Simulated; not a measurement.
A plane-wave DFT run (scalar-relativistic PAW potentials unless the input names others): input and command.

```yaml
crystal:
  lattice:
    - [-1.6681858143, 1.6681858143, 1.4179579421]
    - [1.6681858143, -1.6681858143, 1.4179579421]
    - [1.6681858143, 1.6681858143, -1.4179579421]
  atoms:
    - { symbol: MOx, position: [0.0, 0.0, 0.0] }
basis:
  ecutwfc: 420
kpoints:
  mp_grid: { grid: [30, 30, 30] }
hamiltonian:
  xc: pbe
scf:
  occupations: { method: gaussian, width: 0.15 }
  max_iter: 60
output:
  forces: true
  eigenvalues: true
  stress: true
```

```bash
dft run input.yaml --threads 1 --pin off --max-ram 2560MiB --backend cpu --events-out ev --progress --plain --runs-dir out
```

Task: What is wrong with this input?

Result: The program refuses it, because of an unknown element (crystal.atoms[0].symbol: "Mo" → "MOx"). With the sound run's settings it is accepted.

Abridged log:
```
Error: YAML parse error: error: line 7 column 17: `MOx` is not an element symbol (H … Og, case-exact)
 --> <input>:7:17
  |
5 |     - [1.6681858143, 1.6681858143, -1.4179579421]
6 |   atoms:
7 |     - { symbol: MOx, position: [0.0, 0.0, 0.0] }
  |                 ^ `MOx` is not an element symbol (H … Og, case-exact)
8 | basis:
9 |   ecutwfc: 420
  |
```